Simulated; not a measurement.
The system is ThSi2.

```
CELL_PARAMETERS angstrom
3.98500 0.00000 0.00000
-1.99250 3.45111 0.00000
0.00000 0.00000 4.22000
ATOMIC_POSITIONS crystal
Th 0.00000 0.00000 0.00000
Si 0.66667 0.33333 0.50000
Si 0.33333 0.66667 0.50000
```

Base run:

| Property | Result |
| --- | --- |
| Program | unnamed code |
| Functional | LDA |
| Potentials or basis | all-electron LAPW, scalar-relativistic |
| Cutoff | 212 eV |
| Density cutoff | 846 eV |
| Basis error allowed | 0.002 eV/atom |
| k mesh | 8 × 8 × 6 |
| Occupations | fermi-dirac, width 0.05 eV |
| Spin | no spin polarisation |
| Hubbard terms | Th f U = 5 eV |

Its results: band gap on the k mesh none (metal or under the smearing width); pressure 5.4 GPa.

The run is repeated on the same cell with these changes: hubbard terms from Th f U = 5 eV to Th f U = 4 eV. What comes out?

Band gap on the k mesh none (metal or under the smearing width); pressure 4.6 GPa.

Caveats: U is the effective U less J, on atomic orbitals that reach past the spheres; spin-orbit coupling is left out, which moves the levels of the heavy elements; U without spin polarisation on a metal has little footing; the U is typed as a test and isn't derived for this compound.

Not every run made on this cell is shown here.

Timing: of two timed runs behind this (LDA+U single point; inputs of 3 atoms), the shorter took 4.4 s of wall time and the longer 4.6 s, on 4 threads of AMD EPYC 7R13 (Zen 3). Launch command: `dft run input.yaml --threads 4 --pin off --max-ram 12288MiB --backend cpu --events-out ev --progress --plain --runs-dir out`. The hosts were shared with other jobs. The program was a development build.
